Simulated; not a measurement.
The system is Al2O3.

```xyz
10
Lattice="2.3988 1.3849 4.4627 -2.3988 1.3849 4.4627 0.0000 -2.7699 4.4627" Properties=species:S:1:pos:R:3 pbc="T T T"
Al    0.0000    0.0000    9.2806
Al    0.0000    0.0000    4.1075
Al    0.0000    0.0000    6.6941
Al    0.0000    0.0000    0.0000
O    -0.6910   -1.2973    5.4640
O    -1.4690   -0.0502    7.9241
O     0.7780   -1.2471    7.9241
O    -0.7780    1.2471    5.4640
O     1.4690    0.0502    5.4640
O     0.6910    1.2973    7.9241
```

Measurements of this composition are mostly on another form, of space group No. 167.

Base run:

- Program: an electronic-structure code
- Functional: r2SCAN
- Potentials or basis: built-in PAW
- Cutoff: 500 eV
- Density cutoff: 2000 eV
- k mesh: 5 × 5 × 5
- Occupations: fermi-dirac, width 0.05 eV
- Spin: no spin polarisation

Its results: band gap on the k mesh 6.94 eV, indirect (least direct gap 6.95 eV); pressure 0.8 GPa; largest force 0.043 eV/Å.

Problem. After a change of settings the same cell gave: band gap on the k mesh 6.30 eV, indirect (least direct gap 6.32 eV); pressure 11.6 GPa; largest force 0.230 eV/Å. Which change was it?
A. functional from r2SCAN to PBEsol; cutoff from 500 eV to 420 eV; density cutoff from 2000 eV to 1680 eV
B. functional from r2SCAN to BLYP; cutoff from 500 eV to 420 eV; density cutoff from 2000 eV to 1680 eV
C. functional from r2SCAN to PBEsol; cutoff from 500 eV to 420 eV; density cutoff from 2000 eV to 1680 eV; k mesh from 5 × 5 × 5 to 7 × 7 × 7
D. k mesh from 5 × 5 × 5 to 6 × 6 × 6; occupations from fermi-dirac, width 0.05 eV to fixed; potential files from those of the base run to others of the same set

Solution. B.

r2SCAN gives the wider gap, since meta-GGAs in the generalised Kohn-Sham scheme recover part of the derivative discontinuity.

Caveats: the PAW data sets come from PBE, with cores solved anew for the run's functional, which leaves a small shift of forces and pressure; the potentials were made for another functional, which shifts forces and pressure (some runs).

Not every run made on this cell is shown here.

Cost: 9 timed runs behind this (inputs of 10 atoms) took 4.4 to 24 s of wall time each (median 6.7 s), on 2 to 4 threads of various AMD EPYC, Arm Neoverse and Intel Xeon processors. Among them: BLYP band structure (2 runs), 4.4 to 7.6 s each on 4 threads; PBEsol band structure (2 runs), 6.2 to 15 s each on 4 threads; r2SCAN band structure (3 runs), 6.7 to 24 s each on 2 to 4 threads. Launch command of the longest: `dft run input.yaml --threads 4 --pin off --max-ram 11264MiB --backend cpu --events-out ev --progress --plain --runs-dir out`. Each time covers all that its run computed. The hosts were shared, so the times are rough. The program was a development build.
